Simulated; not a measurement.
Clamped-ion strain scan in Al

Method: DFT PBE, scalar-relativistic, plane waves, PAW. Settings: plane waves to 420 eV, k-mesh 26×26×26 (Γ-centred), Gaussian smearing 0.15 eV. No spin polarisation. Energies are free energies at this smearing, counted from the undisturbed cell; pressure is positive in compression.

Reference structure (relaxed at this level; with this scan's settings it stands at -0.1 GPa; this bcc form isn't the usual structure):

```
CELL_PARAMETERS angstrom
-1.61751 1.61751 1.61751
1.61751 -1.61751 1.61751
1.61751 1.61751 -1.61751
ATOMIC_POSITIONS crystal
Al 0.00000 0.00000 0.00000
```

The cell is strained by ε times the Voigt pattern (1, -1, 0, 0, 0, 0) (xx, yy, zz, yz, xz, xy; engineering shear) with fractional coordinates fixed. The cell is metallic on the mesh throughout.

Over the sampled range (-0.0600 to 0.0525), is the undisturbed cell the lowest point?

No: the energy is lower at ε = -0.0600, -12.5 in ΔE (meV/atom).

The scan:

```csv
ε,ΔE (meV/atom)
-0.0600,-12.5
-0.0300,-3.1
0.0000,0.0
0.0075,-0.2
0.0150,-0.7
0.0225,-1.7
0.0375,-4.9
0.0450,-7.2
0.0525,-9.8
```

Cost: 9 runs of about 2.4 core-minutes in all, on Intel Xeon Platinum 8259CL (Skylake/Cascade Lake) (shared hosts).